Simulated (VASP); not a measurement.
# AlAs (F-43m) in VASP: notebook

One crystal, AlAs, is run at these levels: PBE; tasks: G0W0 quasiparticle levels.

All numbers are computed with VASP 6.6.1; they aren't measurements. Logs are shortened: lines on timing, memory, paths and dates and some standing lists are left out, and cuts for length are marked.

## 1. The structure

It takes space group F-43m (No. 216, cubic). The conventional cell has a = 5.661 Å, b = 5.661 Å, c = 5.661 Å, α = 90.00°, β = 90.00°, γ = 90.00°. As (site symmetry -43m) has 4 Al at 2.45 Å as nearest neighbours. Al (site symmetry -43m) has 4 As at 2.45 Å as nearest neighbours.

## 2. G0W0 quasiparticle levels, PBE

POSCAR

```
AlAs
1.0
    0.0000000000      2.8304000000      2.8304000000
    2.8304000000      0.0000000000      2.8304000000
    2.8304000000      2.8304000000      0.0000000000
As Al
1 1
Direct
    0.7500000000      0.7500000000      0.7500000000
    0.0000000000      0.0000000000      0.0000000000
```

INCAR.step1

```
PREC = Accurate
ENCUT = 450
EDIFF = 1E-8
ISMEAR = 0
SIGMA = 0.01
LREAL = False
LASPH = True
NELM = 80
ALGO = Normal
LWAVE = True
LCHARG = False
GGA = PE
```

INCAR.step2

```
PREC = Accurate
ENCUT = 450
EDIFF = 1E-8
ISMEAR = 0
SIGMA = 0.01
LREAL = False
LASPH = True
NELM = 1
ALGO = Exact
LWAVE = True
LCHARG = False
GGA = PE
NBANDS = 58
LOPTICS = True
ISTART = 1
```

INCAR.step3

```
PREC = Accurate
ENCUT = 450
EDIFF = 1E-8
ISMEAR = 0
SIGMA = 0.01
LREAL = False
LASPH = True
ALGO = EVGW0
LWAVE = False
LCHARG = False
GGA = PE
NELMGW = 1
NBANDS = 58
ENCUTGW = 150
NOMEGA = 48
PRECFOCK = Fast
ISTART = 1
NBANDSGW = 12
```

KPOINTS

```
Automatic mesh
0
Gamma
  2 2 2
```

Potentials or basis: VASP PAW PBE potentials, release 64 (As_GW, Al_GW).

Command:

```
cat potpaw_PBE.64/As_GW/POTCAR potpaw_PBE.64/Al_GW/POTCAR > POTCAR
cp INCAR.step1 INCAR
mpirun -np 1 vasp_std > vasp.out
cp INCAR.step2 INCAR
mpirun -np 1 vasp_std > vasp.out
cp INCAR.step3 INCAR
mpirun -np 1 vasp_std > vasp.out
```

OUTCAR:

```text
PREC = Accurate
   ENCUT = 450
   EDIFF = 1E-8
   ISMEAR = 0
   LREAL = False
   LASPH = True
   GGA = PE
   NELMGW = 1
   ENCUTGW = 150
   PRECFOCK = Fast
   ISTART = 1

 Found      3 irreducible k-points:

 Following reciprocal coordinates:
            Coordinates               Weight
  0.000000  0.000000  0.000000      1.000000
  0.500000  0.000000  0.000000      4.000000
  0.500000  0.500000  0.000000      3.000000
   k-points           NKPTS =      3   k-points in BZ     NKDIM =      8   number of bands    NBANDS=     58
   number of dos      NEDOS =    301   number of ions     NIONS =      2
   total plane-waves  NPLWV =  21952
   dimension x,y,z NGX =    28 NGY =   28 NGZ =   28
   dimension x,y,z NGXF=    56 NGYF=   56 NGZF=   56
   ions per type =               1   1
   NGX,Y,Z   is equivalent  to a cutoff of  11.63, 11.63, 11.63 a.u.
   NGXF,Y,Z  is equivalent  to a cutoff of  23.26, 23.26, 23.26 a.u.
 SYSTEM =  unknown system
   PREC   = accura    normal or accurate (medium, high low for compatibility)
   ISTART =      1    job   : 0-new  1-cont  2-samecut
   ICHARG =      0    charge: 1-file 2-atom 10-const
   ISPIN  =      1    spin polarized calculation?
   LNONCOLLINEAR =      F non collinear calculations
   LSORBIT =      F    spin-orbit coupling
   LASPH  =      T    aspherical Exc in radial PAW
   ENCUT  =  450.0 eV  33.07 Ry    5.75 a.u.   6.92  6.92  6.92*2*pi/ulx,y,z
   NELM   =     60;   NELMIN=  2; NELMDL=  0     # of ELM steps
   EDIFF  = 0.1E-07   stopping-criterion for ELM
   LREAL  =      F    real-space projection
   EDIFFG = 0.1E-06   stopping-criterion for IOM
   NSW    =      0    number of steps for IOM
   IBRION =     -1    ionic relax: 0-MD 1-quasi-New 2-CG
   NFREE  =      0    steps in history (QN), initial steepest desc. (CG)
   ISIF   =      0    stress and relaxation
   ISYM   =      3    0-nonsym 1-usesym 2-fastsym
   POTIM  = 0.5000    time-step for ionic-motion
   TEBEG  =    0.0;   TEEND  =   0.0 temperature during run
   PSTRESS=    0.0 pullay stress
   NELECT =       8.0000    total number of electrons
   NUPDOWN=      -1.0000    fix difference up-down
   EMIN   =  10.00;   EMAX   =-10.00  energy-range for DOS
   EFERMI =   0.00;   METHOD = LEGACY
   ISMEAR =     0;   SIGMA  =   0.01  broadening in eV -4-tet -1-fermi 0-gaus
   EFERMI_NEDOS =   21; number of points for ismear=-14 and -15
   IALGO  =     38    algorithm
   IMIX   =      4    mixing-type and parameters
     AMIX     =   0.40;   BMIX     =  1.00
     AMIX_MAG =   1.60;   BMIX_MAG =  1.00
  volume/ion in A,a.u.               =      22.67       153.02
  Fermi-wavevector in a.u.,A,eV,Ry     =   0.918150  1.735052 11.469706  0.843000
  Thomas-Fermi vector in A             =   2.043199
   LORBIT       =      0    0 simple, 1 ext, 2 COOP (PROOUT), +10 PAW based schemes
   GGA     = PE    functional components
   LHFCALC =     T    Hartree Fock is set to
   PRECFOCK=fast      Normal, Fast or Accurate (Low or Medium for compatibility)
   ENCUT4O =  -1.0   cutoff for four orbital integrals eV
   NKREDX  =     1    reduce k-point grid by
   NKREDY  =     1    reduce k-point grid by
   NKREDZ  =     1    reduce k-point grid by
   AEXX    =    1.0000 exact exchange contribution
   HFSCREEN=    0.0000 screening length (either q_TF or 0.3 A-1)
   HFSCREENC=   0.0000 screening length for correlation (either q_TF or 0.3 A-1)
   ENCUTFOCK=  -1.0 apply spherical cutoff to Coloumb kernel
   IVDW    =     0    specifies the selected vdW correction
   LEPSILON=     F    determine dielectric tensor
   LRPA    =     F    only Hartree local field effects (RPA)
   LRPAFORCE           =     F    calculate RPA forces
   ENCUTGW             = 150.0    cutoff for response function in eV
   ENCUTGWSOFT         = 120.0    soft cutoff for Coulomb kernel in GW response function in eV
   ENCUTLF             =  -1.0    cutoff for local field effects
   NELMGW              =     1    number of iterations in solving QP/BSE equation
   NELMHF              =     1    number of iterations in the inner HF iteration
   NKREDLFX            =     1    NKREDLFY  =   1   NKREDLFZ  =   1
 non-spin polarized calculation
 Gauss-broadening in eV      SIGMA  =   0.01
  energy-cutoff  :      450.00
  volume of cell :       45.35
 maximum number of plane-waves:       982
 NGX is ok and might be reduce to    28
  NGX = 16; NGY = 16; NGZ = 16
   NGX = 13   NGY = 13   NGZ = 13
 maximum number of plane-waves:       190

 QP shifts <psi_nk| G(iteration)W_0 |psi_nk>: iteration 1
 for sc-GW calculations column KS-energies equals QP-energies in previous step
 and V_xc(KS)=  KS-energies - (<T + V_ion + V_H > + <T+V_H+V_ion>^1  + <V_x>^1)

 k-point   1 :       0.0000    0.0000    0.0000
  band No.  KS-energies  QP-energies   sigma(KS)   V_xc(KS)     V^pw_x(r,r')   Z            occupation Imag(sigma)

      1      -8.1063      -8.5112     -11.4631     -10.8501     -17.7422       0.6604       2.0000       0.9775
      2       3.7621       3.3056     -11.9233     -11.3403     -14.3843       0.7829       2.0000       0.0886
      3       3.7621       3.3056     -11.9233     -11.3403     -14.3843       0.7829       2.0000       0.0886
      4       3.7621       3.3056     -11.9233     -11.3403     -14.3843       0.7829       2.0000       0.0886
      5       5.7773       6.3178      -9.1639      -9.8592      -4.5335       0.7774       0.0000      -0.1159
      6       7.8256       8.0621      -8.7528      -9.0590      -4.0728       0.7725       0.0000      -0.1224
      7       7.8256       8.0621      -8.7528      -9.0590      -4.0728       0.7725       0.0000      -0.1224
      8       7.8256       8.0621      -8.7528      -9.0590      -4.0728       0.7725       0.0000      -0.1224
      9      12.5300      12.2866      -7.4944      -7.1771      -1.9504       0.7673       0.0000      -0.3789
     10      12.5648      12.8913      -8.6278      -9.0416      -3.5738       0.7889       0.0000      -0.1920
     11      12.5648      12.8913      -8.6278      -9.0416      -3.5738       0.7889       0.0000      -0.1920
     12      15.0141      14.8886      -7.5362      -7.3752      -1.8237       0.7798       0.0000      -0.6213

 k-point   2 :       0.5000    0.0000    0.0000
  band No.  KS-energies  QP-energies   sigma(KS)   V_xc(KS)     V^pw_x(r,r')   Z            occupation Imag(sigma)

      1      -6.6250      -7.1376     -12.2555     -11.5295     -17.8576       0.7061       2.0000       0.8639
      2      -1.9496      -2.6956     -10.5032      -9.5348     -13.6034       0.7704       2.0000       0.2373
      3       2.9003       2.4087     -11.6579     -11.0244     -14.1753       0.7762       2.0000       0.1081
      4       2.9003       2.4087     -11.6579     -11.0244     -14.1753       0.7762       2.0000       0.1081
      5       5.7690       6.0746      -8.7498      -9.1436      -4.2752       0.7761       0.0000      -0.1020
      6       8.2299       8.4003      -8.4239      -8.6410      -3.7232       0.7847       0.0000      -0.1386
      7       8.2299       8.4003      -8.4239      -8.6410      -3.7232       0.7847       0.0000      -0.1386
      8      11.4323      11.1261      -7.5621      -7.1651      -2.1955       0.7711       0.0000      -0.3491
      9      14.9842      15.2305      -8.6413      -8.9167      -3.2691       0.8943       0.0000      -0.5921
     10      15.1285      15.3572      -8.5651      -8.8602      -2.7441       0.7750       0.0000      -0.6000
     11      15.1285      15.3572      -8.5651      -8.8602      -2.7441       0.7750       0.0000      -0.6000
     12      15.6933      16.0305      -9.0045      -9.4438      -3.5488       0.7676       0.0000      -0.3522

 k-point   3 :       0.5000    0.5000    0.0000
  band No.  KS-energies  QP-energies   sigma(KS)   V_xc(KS)     V^pw_x(r,r')   Z            occupation Imag(sigma)

      1      -6.0405      -6.5181     -12.5022     -11.8350     -17.9200       0.7159       2.0000       0.8568
      2      -1.8210      -2.5283     -10.7633      -9.8332     -13.9496       0.7605       2.0000       0.2174
      3       1.5074       0.9457     -11.1541     -10.4173     -13.7867       0.7623       2.0000       0.1351
      4       1.5074       0.9457     -11.1541     -10.4173     -13.7867       0.7623       2.0000       0.1351
      5       5.0229       4.9551      -7.7485      -7.6619      -3.3704       0.7833       0.0000      -0.0914
      6       5.8985       5.9851      -8.2944      -8.4044      -3.9358       0.7860       0.0000      -0.0857
      7      13.9624      14.3707      -9.1386      -9.6622      -3.3130       0.7797       0.0000      -0.6097
      8      13.9624      14.3707      -9.1386      -9.6622      -3.3130       0.7797       0.0000      -0.6097
      9      15.6047      16.0900      -9.4156     -10.0282      -3.9151       0.7922       0.0000      -0.6017
     10      16.1944      16.6010      -9.2771      -9.7978      -3.8573       0.7807       0.0000      -0.3418
     11      16.1944      16.6010      -9.2771      -9.7978      -3.8573       0.7807       0.0000      -0.3418
     12      16.5642      16.9160      -8.4284      -8.8754      -2.3879       0.7869       0.0000      -0.6971
```

It took 12 s on 1 thread of Intel Xeon 6975P-C (Granite Rapids), shared host; peak memory 0.24 GiB.

The run converged, but some of its settings lie outside the range that counts as converged, so its numbers aren't taken as properties of the crystal.

What came out:

```
Band gap on the k mesh, mean-field level : 1.26 eV, indirect (least direct gap 2.02 eV)
Quasiparticle gap                        : 1.65 eV
Least direct quasiparticle gap           : 3.01 eV
```

Caveat: the k mesh is coarse (spacing up to 0.96 Å⁻¹), so the values aren't converged; bands, screening cutoff and mesh are small and nothing is extrapolated, so the quasiparticle values aren't converged.

[end of part 1 of 2]
